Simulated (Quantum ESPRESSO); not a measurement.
# NaI (Fm-3m) in Quantum ESPRESSO: a series of runs

Aim: see how the results for NaI move with the level of theory and the settings. Levels: PBEsol, r2SCAN. Tasks: band structure.

All numbers are computed with Quantum ESPRESSO 7.5; they aren't measurements. Logs are shortened: lines on timing, memory, paths and dates and some standing lists are left out, and cuts for length are marked.

### Step 1. The structure

It takes space group Fm-3m (No. 225, cubic). The conventional cell has a = 6.473 Å, b = 6.473 Å, c = 6.473 Å, α = 90.00°, β = 90.00°, γ = 90.00°. I (site symmetry m-3m) is surrounded by 6 Na at 3.24 Å. Around Na (site symmetry m-3m) lie 6 I at 3.24 Å.

### Step 2. Band structure, PBEsol

pw.in reads:

```
&CONTROL
  calculation = 'scf'
  prefix = 'pwscf'
  outdir = './tmp'
  pseudo_dir = './pseudo'
  tprnfor = .true.
  tstress = .true.
  disk_io = 'low'
/
&SYSTEM
  ibrav = 0
  nat = 2
  ntyp = 2
  ecutwfc = 88
  nbnd = 14
  occupations = 'smearing'
  smearing = 'fd'
  degauss = 0.00367493
/
&ELECTRONS
  conv_thr = 4d-10
  electron_maxstep = 120
  mixing_beta = 0.5
/
ATOMIC_SPECIES
I    126.9045 I.upf
Na    22.9898 Na.upf
CELL_PARAMETERS angstrom
   0.0000000000    3.2364000000    3.2364000000
   3.2364000000    0.0000000000    3.2364000000
   3.2364000000    3.2364000000    0.0000000000
ATOMIC_POSITIONS angstrom
I      3.2364000000    3.2364000000    3.2364000000
Na     0.0000000000    0.0000000000    0.0000000000
K_POINTS automatic
7 7 7 0 0 0
```

bands.in reads:

```
&CONTROL
  calculation = 'bands'
  prefix = 'pwscf'
  outdir = './tmp'
  pseudo_dir = './pseudo'
  disk_io = 'low'
  verbosity = 'high'
/
&SYSTEM
  ibrav = 0
  nat = 2
  ntyp = 2
  ecutwfc = 88
  nbnd = 14
  occupations = 'smearing'
  smearing = 'fd'
  degauss = 0.00367493
/
&ELECTRONS
  conv_thr = 1d-08
  electron_maxstep = 120
  mixing_beta = 0.5
  diago_full_acc = .true.
/
ATOMIC_SPECIES
I    126.9045 I.upf
Na    22.9898 Na.upf
CELL_PARAMETERS angstrom
   0.0000000000    3.2364000000    3.2364000000
   3.2364000000    0.0000000000    3.2364000000
   3.2364000000    3.2364000000    0.0000000000
ATOMIC_POSITIONS angstrom
I      3.2364000000    3.2364000000    3.2364000000
Na     0.0000000000    0.0000000000    0.0000000000
K_POINTS crystal
60
 0.0000000000  0.0000000000  0.0000000000 1
 0.0625000000  0.0000000000  0.0625000000 1
 0.1250000000  0.0000000000  0.1250000000 1
 0.1875000000  0.0000000000  0.1875000000 1
 0.2500000000  0.0000000000  0.2500000000 1
 0.3125000000  0.0000000000  0.3125000000 1
 0.3750000000  0.0000000000  0.3750000000 1
 0.4375000000  0.0000000000  0.4375000000 1
 0.5000000000  0.0000000000  0.5000000000 1
 0.5000000000  0.0625000000  0.5625000000 1
 0.5000000000  0.1250000000  0.6250000000 1
 0.5000000000  0.1875000000  0.6875000000 1
 0.5000000000  0.2500000000  0.7500000000 1
 0.4375000000  0.3125000000  0.7500000000 1
 0.3750000000  0.3750000000  0.7500000000 1
 0.3375000000  0.3375000000  0.6750000000 1
 0.3000000000  0.3000000000  0.6000000000 1
 0.2625000000  0.2625000000  0.5250000000 1
 0.2250000000  0.2250000000  0.4500000000 1
 0.1875000000  0.1875000000  0.3750000000 1
 0.1500000000  0.1500000000  0.3000000000 1
 0.1125000000  0.1125000000  0.2250000000 1
 0.0750000000  0.0750000000  0.1500000000 1
 0.0375000000  0.0375000000  0.0750000000 1
 0.0000000000  0.0000000000  0.0000000000 1
 0.0625000000  0.0625000000  0.0625000000 1
 0.1250000000  0.1250000000  0.1250000000 1
 0.1875000000  0.1875000000  0.1875000000 1
 0.2500000000  0.2500000000  0.2500000000 1
 0.3125000000  0.3125000000  0.3125000000 1
 0.3750000000  0.3750000000  0.3750000000 1
 0.4375000000  0.4375000000  0.4375000000 1
 0.5000000000  0.5000000000  0.5000000000 1
 0.5250000000  0.4500000000  0.5250000000 1
 0.5500000000  0.4000000000  0.5500000000 1
 0.5750000000  0.3500000000  0.5750000000 1
 0.6000000000  0.3000000000  0.6000000000 1
 0.6250000000  0.2500000000  0.6250000000 1
 0.5833333333  0.2500000000  0.6666666667 1
 0.5416666667  0.2500000000  0.7083333333 1
 0.5000000000  0.2500000000  0.7500000000 1
 0.5000000000  0.2857142857  0.7142857143 1
 0.5000000000  0.3214285714  0.6785714286 1
 0.5000000000  0.3571428571  0.6428571429 1
 0.5000000000  0.3928571429  0.6071428571 1
 0.5000000000  0.4285714286  0.5714285714 1
 0.5000000000  0.4642857143  0.5357142857 1
 0.5000000000  0.5000000000  0.5000000000 1
 0.4821428571  0.4821428571  0.5357142857 1
 0.4642857143  0.4642857143  0.5714285714 1
 0.4464285714  0.4464285714  0.6071428571 1
 0.4285714286  0.4285714286  0.6428571429 1
 0.4107142857  0.4107142857  0.6785714286 1
 0.3928571429  0.3928571429  0.7142857143 1
 0.3750000000  0.3750000000  0.7500000000 1
 0.6250000000  0.2500000000  0.6250000000 1
 0.5937500000  0.1875000000  0.5937500000 1
 0.5625000000  0.1250000000  0.5625000000 1
 0.5312500000  0.0625000000  0.5312500000 1
 0.5000000000  0.0000000000  0.5000000000 1
```

Potentials or basis: PseudoDojo 0.4.1 SR PBEsol standard.

Launch:

```sh
> OMP_NUM_THREADS=1 pw.x -in pw.in > pw.out
> OMP_NUM_THREADS=1 pw.x -in bands.in > bands.out
```

pw.out:

```text
This program is part of the open-source Quantum ESPRESSO suite
     for quantum simulation of materials; please cite
[... 9 lines left out ...]
     --------------------
     sticks:   dense  smooth     PW     G-vecs:    dense   smooth      PW
     Sum        1813    1813    511                51109    51109    7799

     Using Slab Decomposition

     bravais-lattice index     =            0
     lattice parameter (alat)  =       8.6492  a.u.
     unit-cell volume          =     457.5233 (a.u.)^3
     number of atoms/cell      =            2
     number of atomic types    =            2
     number of electrons       =        16.00
     number of Kohn-Sham states=           14
     kinetic-energy cutoff     =      88.0000  Ry
     charge density cutoff     =     352.0000  Ry
     scf convergence threshold =      4.0E-10
     mixing beta               =       0.5000
     number of iterations used =            8  plain     mixing
     Exchange-correlation= PBESOL
                           (   1   4  10   8   0   0   0)

     celldm(1)=   8.649202  celldm(2)=   0.000000  celldm(3)=   0.000000
     celldm(4)=   0.000000  celldm(5)=   0.000000  celldm(6)=   0.000000

     crystal axes: (cart. coord. in units of alat)
               a(1) = (   0.000000   0.707107   0.707107 )
               a(2) = (   0.707107   0.000000   0.707107 )
               a(3) = (   0.707107   0.707107   0.000000 )

     reciprocal axes: (cart. coord. in units 2 pi/alat)
               b(1) = ( -0.707107  0.707107  0.707107 )
               b(2) = (  0.707107 -0.707107  0.707107 )
               b(3) = (  0.707107  0.707107 -0.707107 )

     PseudoPot. # 1 for I  read from file:
     I.upf
     Pseudo is Norm-conserving + core correction, Zval =  7.0
     Generated using ONCVPSP code by D. R. Hamann
     Using radial grid of 1182 points,  6 beta functions with:
                l(1) =   0
                l(2) =   0
                l(3) =   1
                l(4) =   1
                l(5) =   2
                l(6) =   2

     PseudoPot. # 2 for Na read from file:
     Na.upf
     Pseudo is Norm-conserving, Zval =  9.0
     Generated using ONCVPSP code by D. R. Hamann
     Using radial grid of 2016 points,  4 beta functions with:
                l(1) =   0
                l(2) =   0
                l(3) =   1
                l(4) =   1

     atomic species   valence    mass     pseudopotential
     I                 7.00   126.90450     I ( 1.00)
     Na                9.00    22.98980     Na( 1.00)

     48 Sym. Ops., with inversion, found

   Cartesian axes

     site n.     atom                  positions (alat units)
         1        I      tau(   1) = (   0.7071068   0.7071068   0.7071068  )
         2        Na     tau(   2) = (   0.0000000   0.0000000   0.0000000  )

     number of k points=    20  Fermi-Dirac smearing, width (Ry)=  0.0037
                       cart. coord. in units 2pi/alat
        k(    1) = (   0.0000000   0.0000000   0.0000000), wk =   0.0058309
        k(    2) = (   0.1010153   0.1010153  -0.1010153), wk =   0.0466472
        k(    3) = (   0.2020305   0.2020305  -0.2020305), wk =   0.0466472
        k(    4) = (   0.3030458   0.3030458  -0.3030458), wk =   0.0466472
        k(    5) = (   0.2020305  -0.0000000   0.0000000), wk =   0.0349854
        k(    6) = (   0.3030458   0.1010153  -0.1010153), wk =   0.1399417
[... 12 lines left out ...]
        k(   19) = (  -0.1010153  -0.5050763   0.7071068), wk =   0.1399417
        k(   20) = (   0.0000000  -0.4040610   0.6060915), wk =   0.1399417

     Dense  grid:    51109 G-vectors     FFT dimensions: (  54,  54,  54)

     Initial potential from superposition of free atoms

     starting charge      15.9935, renormalised to      16.0000
     Starting wfcs are    9 randomized atomic wfcs +    5 random wfcs

     Self-consistent Calculation

     iteration #  1     ecut=    88.00 Ry     beta= 0.50
     Davidson diagonalization with overlap
     ethr =  1.00E-02,  avg # of iterations =  6.9

     Threshold (ethr) on eigenvalues was too large:
     Diagonalizing with lowered threshold

     Davidson diagonalization with overlap
     ethr =  9.42E-05,  avg # of iterations =  4.8

     total energy              =    -117.35022913 Ry
     estimated scf accuracy    <       0.01478718 Ry

     iteration #  2     ecut=    88.00 Ry     beta= 0.50
     Davidson diagonalization with overlap
     ethr =  9.24E-05,  avg # of iterations =  1.9

     total energy              =    -117.35215418 Ry
     estimated scf accuracy    <       0.00109615 Ry

     iteration #  3     ecut=    88.00 Ry     beta= 0.50
     Davidson diagonalization with overlap
     ethr =  6.85E-06,  avg # of iterations =  2.6

     total energy              =    -117.35224921 Ry
     estimated scf accuracy    <       0.00017859 Ry

     iteration #  4     ecut=    88.00 Ry     beta= 0.50
     Davidson diagonalization with overlap
     ethr =  1.12E-06,  avg # of iterations =  1.9

     total energy              =    -117.35226179 Ry
     estimated scf accuracy    <       0.00000074 Ry

     iteration #  5     ecut=    88.00 Ry     beta= 0.50
     Davidson diagonalization with overlap
     ethr =  4.63E-09,  avg # of iterations =  2.8

     total energy              =    -117.35226234 Ry
     estimated scf accuracy    <       0.00000022 Ry

     iteration #  6     ecut=    88.00 Ry     beta= 0.50
     Davidson diagonalization with overlap
     ethr =  1.37E-09,  avg # of iterations =  2.0

     total energy              =    -117.35226239 Ry
     estimated scf accuracy    <       0.00000005 Ry

     iteration #  7     ecut=    88.00 Ry     beta= 0.50
     Davidson diagonalization with overlap
     ethr =  2.92E-10,  avg # of iterations =  1.7

     total energy              =    -117.35226240 Ry
     estimated scf accuracy    <          1.4E-09 Ry

     iteration #  8     ecut=    88.00 Ry     beta= 0.50
     Davidson diagonalization with overlap
     ethr =  8.73E-12,  avg # of iterations =  2.0

     total energy              =    -117.35226240 Ry
     estimated scf accuracy    <          4.2E-10 Ry

     iteration #  9     ecut=    88.00 Ry     beta= 0.50
     Davidson diagonalization with overlap
     ethr =  2.63E-12,  avg # of iterations =  2.0

     End of self-consistent calculation

          k = 0.0000 0.0000 0.0000 (  6375 PWs)   bands (ev):

   -48.4979 -20.5842 -20.5842 -20.5842  -9.3540   1.7089   1.7089   1.7089
     5.2149   9.5907   9.5907   9.5907  11.5009  11.5009

          k = 0.1010 0.1010-0.1010 (  6360 PWs)   bands (ev):

   -48.4979 -20.5853 -20.5843 -20.5843  -9.2987   1.1198   1.6513   1.6513
     5.8692   9.1409   9.7704   9.7704  10.9943  10.9943

          k = 0.2020 0.2020-0.2020 (  6375 PWs)   bands (ev):

   -48.4978 -20.5876 -20.5845 -20.5845  -9.1683   0.1740   1.5291   1.5291
     6.6155   9.3024   9.5187   9.5187  11.5407  11.5407

          k = 0.3030 0.3030-0.3030 (  6372 PWs)   bands (ev):

   -48.4978 -20.5895 -20.5846 -20.5846  -9.0572  -0.4224   1.4376   1.4376
     6.6718   9.1557   9.1557  10.2676  11.8397  13.2010

          k = 0.2020-0.0000 0.0000 (  6366 PWs)   bands (ev):

   -48.4978 -20.5851 -20.5846 -20.5846  -9.2810   1.1155   1.5445   1.5445
     6.0991   8.7450  10.0011  10.0565  10.0565  11.7405

          k = 0.3030 0.1010-0.1010 (  6369 PWs)   bands (ev):

   -48.4978 -20.5868 -20.5848 -20.5847  -9.1773   0.4212   1.3981   1.4027
     6.8869   8.4853   9.1201  10.1782  10.9459  12.1377

          k = 0.4041 0.2020-0.2020 (  6362 PWs)   bands (ev):

   -48.4978 -20.5887 -20.5850 -20.5849  -9.0599  -0.1989   1.1996   1.3206
     7.1382   8.5347   9.4882   9.7249  12.0996  13.1088

          k =-0.2020-0.4041 0.4041 (  6386 PWs)   bands (ev):

   -48.4978 -20.5893 -20.5853 -20.5848  -9.0216  -0.3699   1.0616   1.3609
     7.1969   8.4450   9.4526  10.2969  12.6032  13.0219

          k =-0.1010-0.3030 0.3030 (  6374 PWs)   bands (ev):

   -48.4978 -20.5882 -20.5853 -20.5845  -9.0953  -0.0244   1.0980   1.4936
     7.2458   8.8278   9.2455   9.5634  11.2487  13.0200

          k =-0.0000-0.2020 0.2020 (  6371 PWs)   bands (ev):

   -48.4978 -20.5864 -20.5849 -20.5843  -9.2188   0.6204   1.3487   1.6267
     6.6362   8.7817   9.5405  10.0875  10.1408  11.8618

          k = 0.4041-0.0000 0.0000 (  6378 PWs)   bands (ev):

   -48.4978 -20.5870 -20.5853 -20.5853  -9.1157   0.2805   1.2167   1.2167
     6.9013   7.7472   9.3588  11.2140  11.2140  12.4148

          k = 0.5051 0.1010-0.1010 (  6358 PWs)   bands (ev):

   -48.4978 -20.5879 -20.5858 -20.5855  -9.0270  -0.0296   0.9337   1.1184
     6.8649   7.7963   9.6152  11.0337  12.2469  13.7670

          k =-0.1010-0.5051 0.5051 (  6390 PWs)   bands (ev):

   -48.4978 -20.5882 -20.5866 -20.5853  -8.9788  -0.0718   0.5082   1.1632
     7.0934   8.4905   9.7895  10.4592  11.9494  13.3158

          k = 0.0000-0.4041 0.4041 (  6393 PWs)   bands (ev):

   -48.4978 -20.5881 -20.5866 -20.5848  -9.0102  -0.0111   0.5038   1.3247
     7.6346   8.6675   9.2724   9.9968  11.7685  12.4886

          k = 0.6061-0.0000 0.0000 (  6382 PWs)   bands (ev):

   -48.4978 -20.5882 -20.5859 -20.5859  -8.9824  -0.1719   0.9858   0.9858
     6.2732   7.2145  10.9918  12.6013  12.6013  13.2479

          k =-0.0000-0.6061 0.6061 (  6391 PWs)   bands (ev):

   -48.4978 -20.5881 -20.5864 -20.5858  -8.9608  -0.1383   0.6963   1.0042
     6.4601   7.5523  10.9550  11.7479  12.2874  14.2715

          k = 0.4041 0.2020 0.0000 (  6361 PWs)   bands (ev):

   -48.4978 -20.5877 -20.5857 -20.5848  -9.0810   0.1022   0.9678   1.3264
     7.5097   8.3106   8.6174  10.5170  11.2637  13.6412

          k =-0.2020-0.4041 0.6061 (  6400 PWs)   bands (ev):

   -48.4978 -20.5884 -20.5861 -20.5852  -9.0005  -0.1170   0.6925   1.1775
     7.7678   8.0805   9.2951  10.2727  12.1959  13.2120

          k =-0.1010-0.5051 0.7071 (  6385 PWs)   bands (ev):

   -48.4978 -20.5880 -20.5863 -20.5859  -8.9733  -0.0516   0.7048   0.9124
     6.9431   7.9202   9.7894  11.0987  12.7872  13.8250

          k = 0.0000-0.4041 0.6061 (  6383 PWs)   bands (ev):

   -48.4978 -20.5873 -20.5873 -20.5857  -8.9614   0.1948   0.2592   0.9428
     7.3885   8.6355   9.5464   9.9583  12.6393  13.3067

     the Fermi energy is     2.8147 ev

!    total energy              =    -117.35226240 Ry
     estimated scf accuracy    <          1.3E-11 Ry
     smearing contrib. (-TS)   =      -0.00000000 Ry
     internal energy E=F+TS    =    -117.35226240 Ry

     The total energy is F=E-TS. E is the sum of the following terms:
     one-electron contribution =     -78.73960815 Ry
     hartree contribution      =      42.80485264 Ry
     xc contribution           =     -21.46416736 Ry
     ewald contribution        =     -59.95333953 Ry

     convergence has been achieved in   9 iterations

     Forces acting on atoms (cartesian axes, Ry/au):

     atom    1 type  1   force =    -0.00000000   -0.00000000    0.00000000
     atom    2 type  2   force =    -0.00000000    0.00000000    0.00000000

     Total force =     0.000000     Total SCF correction =     0.000000

     Computing stress (Cartesian axis) and pressure

          total   stress  (Ry/bohr**3)                   (kbar)     P=       -5.22
  -0.00003546  -0.00000000  -0.00000000           -5.22       -0.00       -0.00
  -0.00000000  -0.00003546  -0.00000000           -0.00       -5.22       -0.00
  -0.00000000  -0.00000000  -0.00003546           -0.00       -0.00       -5.22

=------------------------------------------------------------------------------=
   JOB DONE.
=------------------------------------------------------------------------------=
```

Run time: 1.7 min. Hardware: 1 thread of Arm Neoverse V1, shared host; peak memory 0.13 GiB.

Results:

- Free energy: -1596.6589 eV
- Pressure: -0.5 GPa
- Band gap on the k mesh: 3.51 eV, direct
- Band gap along the path: 3.51 eV, direct

Levels at the corners of the path, in eV from the valence-band top:
```tsv
point	band 4	band 5	band 6	band 7	band 8	band 9	band 10	band 11	band 12	band 13
Γ	-22.29	-11.06	0.00	0.00	0.00	3.51	7.88	7.88	7.88	9.79
X	-22.29	-10.67	-1.94	-0.75	-0.75	4.45	5.44	9.72	11.25	11.25
W	-22.29	-10.66	-1.43	-1.43	-0.94	5.80	7.38	7.38	7.85	11.94
K	-22.29	-10.67	-1.67	-1.36	-0.61	5.15	6.60	8.58	9.20	9.94
Γ	-22.29	-11.06	0.00	0.00	0.00	3.51	7.88	7.88	7.88	9.79
L	-22.29	-10.75	-2.21	-0.28	-0.28	4.95	7.40	7.40	8.71	10.23
U	-22.29	-10.67	-1.67	-1.36	-0.61	5.15	6.60	8.58	9.20	9.94
W	-22.29	-10.66	-1.43	-1.43	-0.94	5.80	7.38	7.38	7.85	11.94
L	-22.29	-10.75	-2.21	-0.28	-0.28	4.95	7.40	7.40	8.71	10.23
K	-22.29	-10.67	-1.67	-1.36	-0.61	5.15	6.60	8.58	9.20	9.94
U	-22.29	-10.67	-1.67	-1.36	-0.61	5.15	6.60	8.58	9.20	9.94
X	-22.29	-10.67	-1.94	-0.75	-0.75	4.45	5.44	9.72	11.25	11.25
```

Caveat: spin-orbit coupling is left out, which moves the levels of the heavy elements.

(Part 1 of 2 ends here.)
